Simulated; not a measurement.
# V4GeS8: what each run costs

Cell: 13 atoms, space group Imm2, a = 6.846 Å, b = 6.846 Å, c = 6.846 Å, α = 120.33°, β = 119.04°, γ = 90.56°.

All runs are DFT with the program on 1 thread of Intel Xeon Platinum 8488C (Sapphire Rapids) (x86_64; 16 cores open to the job, memory cap 3.0 GiB, no GPU), a shared host.

Question: Rank the runs by wall time, shortest first.
A. single point, PBE, gradients read without the response of the cores, 420 eV, 7×7×7 k-points, smearing 0.05 eV
B. single point, r2SCAN, gradients read without the response of the cores, 500 eV, 7×7×7 k-points, smearing 0.05 eV
C. single point, PBE, gradients read without the response of the cores, 420 eV, 6×6×6 k-points, smearing 0.02 eV

Answer: C (57 s, 0.85 GiB), A (85 s, 1 GiB), B (2.9 min, 1.5 GiB).
